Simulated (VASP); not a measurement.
A run of VASP 6.6.1 is set up as follows.

The input INCAR:

```
PREC     = Accurate       # precision mode
ENCUT    = 400            # plane-wave cutoff, eV
EDIFF    = 1E-6           # SCF threshold, eV
ISMEAR   = 0              # smearing method
SIGMA    = 0.02           # smearing width, eV
LREAL    = F              # projectors in reciprocal space
LASPH    = T              # aspherical terms in the spheres
NELM     = 80             # most SCF steps
ALGO     = Normal         # electronic algorithm
ISIF     = 2              # what is computed and relaxed
LWAVE    = F              # write WAVECAR
LCHARG   = T              # write CHGCAR
GGA      = PE             # functional
LELF     = T              # ELF
LVHAR    = T            
NBANDS   = 10             # bands
```

File KPOINTS:

```
regular mesh
0
Gamma
  4 4 3
```

File POSCAR:

```
MgSi
1.0
    2.9083940000      0.0000000000      0.0000000000
    0.0000000000      2.9083940000      0.0000000000
    0.0000000000      0.0000000000      4.1034270000
Si Mg
1 1
Direct
    0.5000000000      0.5000000000      0.5000000000
    0.0000000000      0.0000000000      0.0000000000
```

Potentials or basis: VASP PAW PBE potentials, release 64 (Si_GW, Mg_GW).

Launch:

```bash
$ cat potpaw_PBE.64/Si_GW/POTCAR potpaw_PBE.64/Mg_GW/POTCAR > POTCAR
$ mpirun -np 1 vasp_std > vasp.out
```

**Question.** Predict the pressure.

**Answer.** -1.5 GPa.

**Question.** Estimate the band gap on the k mesh.

**Answer.** None (metal or under the smearing width).

Stress tensor (GPa, compression positive):
```
 0.82  0.00  0.00
 0.00  0.82  0.00
 0.00  0.00 -6.07
```

Caveat: the k mesh is coarse (spacing up to 0.54 Å⁻¹), so the values aren't converged.

The PBE single point behind this (2 atoms in its input) took 4.5 s on one MPI rank of Intel Xeon Platinum 8259CL (Skylake/Cascade Lake). The host was shared, so the time is rough.
